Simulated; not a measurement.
BaBrF with kpoints.mp_grid.shift changed

All numbers are calculated (PBE, no spin polarisation, no spin-orbit coupling; PAW set soft_2, 420 eV, k-mesh 2×2×2), not measured. These are the settings of the reference run.

Cell:

```
cell
1.0
     0.0000   -9.0829    0.0000
     9.0829    0.0000    0.0000
    -4.5415    4.5415    7.5979
Ba Br F
8 8 8
Direct
  0.6547 0.9047 0.8094
  0.1547 0.9047 0.8094
  0.6547 0.4047 0.8094
  0.1547 0.4047 0.8094
  0.5953 0.3453 0.1906
  0.0953 0.3453 0.1906
  0.5953 0.8453 0.1906
  0.0953 0.8453 0.1906
  0.3242 0.5742 0.6484
  0.8242 0.5742 0.6484
  0.3242 0.0742 0.6484
  0.8242 0.0742 0.6484
  0.4258 0.1758 0.3516
  0.9258 0.1758 0.3516
  0.4258 0.6758 0.3516
  0.9258 0.6758 0.3516
  0.7500 0.7500 0.0000
  0.2500 0.7500 0.0000
  0.7500 0.2500 0.0000
  0.2500 0.2500 0.0000
  0.0000 0.5000 0.0000
  0.5000 0.5000 0.0000
  0.0000 0.0000 0.0000
  0.5000 0.0000 0.0000
```

The reference run of this cell is solved again as a single point with these keys changed:

| key | reference run | changed run |
| --- | --- | --- |
| kpoints.mp_grid.shift | [0.0, 0.0, 0.0] | [0.5, 0.5, 0.5] |

**Question.** How does the changed run end?

**Answer.** 

| quantity | reference run | changed run |
| --- | --- | --- |
| energy, changed less reference (meV an atom) | 0 | -0.1 |
| pressure (GPa) | 0.0 | 0.0 |
| largest force (eV/Å) | 0.00 | 0.00 |
| gap on the mesh (eV) | 4.87 | 5.40 |

The energy moves by 0.1 meV an atom (0.00 eV for the cell); most telling is the gap on the mesh, from 4.87 to 5.40. It took 8 iterations. A gap taken on a mesh is an upper bound, since the band edges can lie between its points.

Caveats: a single point, atoms not relaxed again; semilocal functionals make gaps too small and can close them.

Timing: 5 timed runs behind this took 2.8 to 31 s of wall time each (median 4.3 s), on 8 threads of Arm Neoverse V1. Among them: PBE single point (24 atoms), 3.2 s; PBE cell relaxation (6 atoms), 14 s; PBE phonon run, 31 s. Launch command: `dft run input.yaml --threads 8 --pin off --max-ram 14336MiB --backend cpu --events-out ev --progress --plain --runs-dir out`. The times give a sense of scale, and aren't a controlled comparison. The hosts were shared, and the program was a development build.
